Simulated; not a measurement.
# Cu₃Sn (Pmmn): electronic heat capacity and spin susceptibility from the density of states

All numbers below come from DFT r2SCAN, scalar-relativistic, plane waves, PAW.

Plane waves to 500 eV, a k mesh through Γ of 8×8×8 on the computed 8-atom cell and Gaussian smearing (0.10 eV); no spin polarisation.

Relaxed cell: Pmmn, a = 4.270 Å, b = 5.482 Å, c = 4.796 Å, α = 90.00°, β = 90.00°, γ = 90.00°, 8 atoms in the primitive cell. Whether it is the stable form of this composition wasn't checked.

The density of states at the Fermi level is 2.047 states/eV in the cell of 8 atoms (2 formula units; both spins, tetrahedra on a 12×12×12 mesh).

Q: What Sommerfeld coefficient and Pauli susceptibility does this give?

A: Per formula unit N(E_F) = 1.023 states/eV. γ = (π²/3) k_B² N(E_F) N_A = 2.357 mJ/(mol K²) per state/eV, so γ = 2.4 mJ/(mol K²), a mole of formula units. χ_P = μ_B² N(E_F) N_A = 3.23×10⁻⁵ emu/mol per state/eV gives 3.3×10⁻⁵ emu/mol. This is the bare band result: a measured γ of the same phase is as a rule larger by a factor 1 + λ from phonons and spin fluctuations, the spin part of χ is larger by the Stoner factor, and a measured χ also holds orbital and core terms. N(E_F) at one energy is sensitive to the mesh where the density of states has sharp peaks.

Cost: 1 run of about 13 core-minutes, on Arm Neoverse V1 (shared hosts).